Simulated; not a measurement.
MnIr: no result

We look at MnIr: a measured crystal structure (space group P4/mmm), with 2 atoms per cell. Source: COD entry 1537920, which need not be the ambient phase.

Theory: DFT, PBE, PAW, plane waves, scalar-relativistic (development build ahead of 0.2.0).

```yaml
crystal:
  lattice:
    - [2.72589664, 0.0, 0.0]
    - [0.0, 2.72589664, 0.0]
    - [0.0, 0.0, 3.643]
  atoms:
    - { symbol: Mn, position: [0.5, 0.5, 0.5], spin: 4.5 }
    - { symbol: Ir, position: [0.0, 0.0, 0.0], spin: 1.0 }
magnetization:
  spin_polarized: true
hamiltonian:
  xc: pbe
  pseudopotentials: { kind: paw }
basis:
  ecutwfc: 420
kpoints:
  mp_grid: { grid: [10, 10, 8] }
scf:
  occupations: { method: gaussian, width: 0.05 }
  lower_state_search: "off"
  algorithm: density_mixing
  max_iter: 50
  mixing: { algorithm: anderson, ndim: 1, beta: 0.5, preconditioner: none }
output:
  forces: true
  stress: true
```

The starting density is a sum of atomic densities.

With one magnetic atom in the cell its copies can only be parallel; orders in a larger cell may lie lower. Only one magnetic start was run, with no search, so the state need not be the lowest.

Command:
```sh
dft run input.yaml --threads 2 --pin off --max-ram 5120MiB --backend cpu --events-out ev --progress --plain --runs-dir out
```

Wall time and machine: 21 s on 2 threads of Intel(R) Xeon(R) 6975P-C (Granite Rapids), on a shared host, peak memory 0.39 GiB.

```
SCF iter   1: F=—  HF=-15833.686269 eV  |F-HF|=—  |Δ(HF+E_count)|=         —  Δρ=9.48e-2 (↑9.48e-2 ↓8.13e-2)  dr2=6.01e-1  dr2_m=1.81e0  M=3.433 μB ∫|m|=3.472 μB  β_m=0.50  ethr=1.88e-3  ⟨swp⟩=1.0  Hψ=24451  notcnv=0
SCF iter   2: F=—  HF=-15834.410283 eV  |F-HF|=—  |Δ(HF+E_count)|=   7.24e-1  Δρ=8.06e-2 (↑8.06e-2 ↓5.18e-2)  dr2=3.48e0  dr2_m=6.25e-1  M=3.360 μB ∫|m|=3.438 μB  β_m=0.50  ethr=1.88e-3  ⟨swp⟩=2.4  Hψ=9184  notcnv=0
SCF iter   3: F=—  HF=-15841.812908 eV  |F-HF|=—  |Δ(HF+E_count)|=    7.40e0  Δρ=4.13e-1 (↑1.71e-1 ↓4.13e-1)  dr2=1.14e2  dr2_m=5.50e0  M=1.301 μB ∫|m|=1.464 μB  β_m=0.50  ethr=1.88e-3  ⟨swp⟩=3.6  Hψ=12011  notcnv=0  defer=378
SCF iter   4: F=—  HF=-15956.119602 eV  |F-HF|=—  |Δ(HF+E_count)|=    1.14e2  Δρ=7.17e-1 (↑7.17e-1 ↓4.13e-1)  dr2=4.56e2  dr2_m=8.13e0  M=0.018 μB ∫|m|=0.082 μB  β_m=0.50  ethr=1.88e-3  ⟨swp⟩=6.6  Hψ=17363  notcnv=0  defer=374
SCF iter   5: F=—  HF=-16081.166043 eV  |F-HF|=—  |Δ(HF+E_count)|=    1.25e2  Δρ=8.82e-1 (↑7.22e-1 ↓8.82e-1)  dr2=8.94e2  dr2_m=2.07e0  M=0.056 μB ∫|m|=0.085 μB  β_m=0.50  ethr=1.88e-3  ⟨swp⟩=6.3  Hψ=20602  notcnv=0  defer=482
SCF iter   6: F=—  HF=-16194.338615 eV  |F-HF|=—  |Δ(HF+E_count)|=    1.13e2  Δρ=8.71e-1 (↑8.71e-1 ↓7.90e-1)  dr2=9.28e2  dr2_m=5.39e-1  M=0.033 μB ∫|m|=0.041 μB  β_m=0.50  ethr=1.88e-3  ⟨swp⟩=10.2  Hψ=31338  notcnv=0  defer=426
SCF iter   7: F=—  HF=-16085.790256 eV  |F-HF|=—  |Δ(HF+E_count)|=    1.09e2  Δρ=8.34e-1 (↑7.91e-1 ↓8.34e-1)  dr2=9.15e2  dr2_m=1.50e-1  M=0.039 μB ∫|m|=0.039 μB  β_m=0.50  ethr=1.88e-3  ⟨swp⟩=7.7  Hψ=28139  notcnv=0  defer=437
[... 36 iterations left out ...]
SCF iter  44: F=—  HF=-16192.767543 eV  |F-HF|=—  |Δ(HF+E_count)|=    1.08e2  Δρ=8.16e-1 (↑8.16e-1 ↓8.16e-1)  dr2=9.15e2  dr2_m=5.03e-8  M=-0.000 μB ∫|m|=0.000 μB  β_m=0.50  ethr=1.88e-3  ⟨swp⟩=7.6  Hψ=26671  notcnv=0  defer=407
SCF iter  45: F=—  HF=-16084.368264 eV  |F-HF|=—  |Δ(HF+E_count)|=    1.08e2  Δρ=8.16e-1 (↑8.16e-1 ↓8.16e-1)  dr2=9.15e2  dr2_m=1.25e-8  M=0.000 μB ∫|m|=0.000 μB  β_m=0.50  ethr=1.88e-3  ⟨swp⟩=7.0  Hψ=24019  notcnv=0  defer=416
SCF iter  46: F=—  HF=-16192.769507 eV  |F-HF|=—  |Δ(HF+E_count)|=    1.08e2  Δρ=8.16e-1 (↑8.16e-1 ↓8.16e-1)  dr2=9.15e2  dr2_m=2.77e-8  M=0.000 μB ∫|m|=0.000 μB  β_m=0.83  ethr=1.88e-3  ⟨swp⟩=7.5  Hψ=26467  notcnv=0  defer=400
SCF iter  47: F=—  HF=-16084.373866 eV  |F-HF|=—  |Δ(HF+E_count)|=    1.08e2  Δρ=8.16e-1 (↑8.16e-1 ↓8.16e-1)  dr2=9.15e2  dr2_m=2.89e-8  M=-0.000 μB ∫|m|=0.000 μB  β_m=0.50  ethr=1.88e-3  ⟨swp⟩=7.2  Hψ=24186  notcnv=0  defer=418
SCF iter  48: F=—  HF=-16192.768339 eV  |F-HF|=—  |Δ(HF+E_count)|=    1.08e2  Δρ=8.17e-1 (↑8.17e-1 ↓8.17e-1)  dr2=9.15e2  dr2_m=6.75e-9  M=-0.000 μB ∫|m|=0.000 μB  β_m=0.50  ethr=1.88e-3  ⟨swp⟩=13.6  Hψ=85641  notcnv=0
SCF iter  49: F=—  HF=-16084.424292 eV  |F-HF|=—  |Δ(HF+E_count)|=    1.08e2  Δρ=8.17e-1 (↑8.17e-1 ↓8.17e-1)  dr2=9.15e2  dr2_m=1.90e-9  M=-0.000 μB ∫|m|=0.000 μB  β_m=0.50  ethr=1.88e-3  ⟨swp⟩=9.3  Hψ=86322  notcnv=0
SCF iter  50: F=—  HF=-16192.776376 eV  |F-HF|=—  |Δ(HF+E_count)|=    1.08e2  Δρ=8.17e-1 (↑8.17e-1 ↓8.17e-1)  dr2=9.15e2  dr2_m=5.74e-10  M=-0.000 μB ∫|m|=0.000 μB  β_m=0.50  ethr=1.88e-3  ⟨swp⟩=13.4  Hψ=97602  notcnv=0
did not converge after 50 iterations: dr2 = 9.15e2 (threshold 1.00e-7), under the density mixer `anderson` [...]
```

What is the cause, and what cures it?

The run falls into a cycle of 2 steps and the residual stays around 9e+02 eV: the energy estimate swings by 110 eV, as each step overshoots and the next one undoes it. The setting at fault is “linear mixing, β 0.5, no preconditioner”: with the default settings (MSR1 mixing, preconditioner none) the same cell converges in 20 iterations, spin-polarised on one atom of the cell, site moments Mn1 2.61, Ir2 -0.11 μB, total 2.51 μB per cell, no gap on the k-mesh. The step is too long for the response of this metal; Kerker's filter doesn't cure it, so long-wavelength sloshing isn't the whole cause. Changes that cure it: mixing history raised to 8 (19 iterations). Makes the iteration stable but too slow for the limit: β lowered to 0.125 (not converged after 50 iterations). No help: Kerker preconditioner added (cycles, last residual 2e+02 eV).
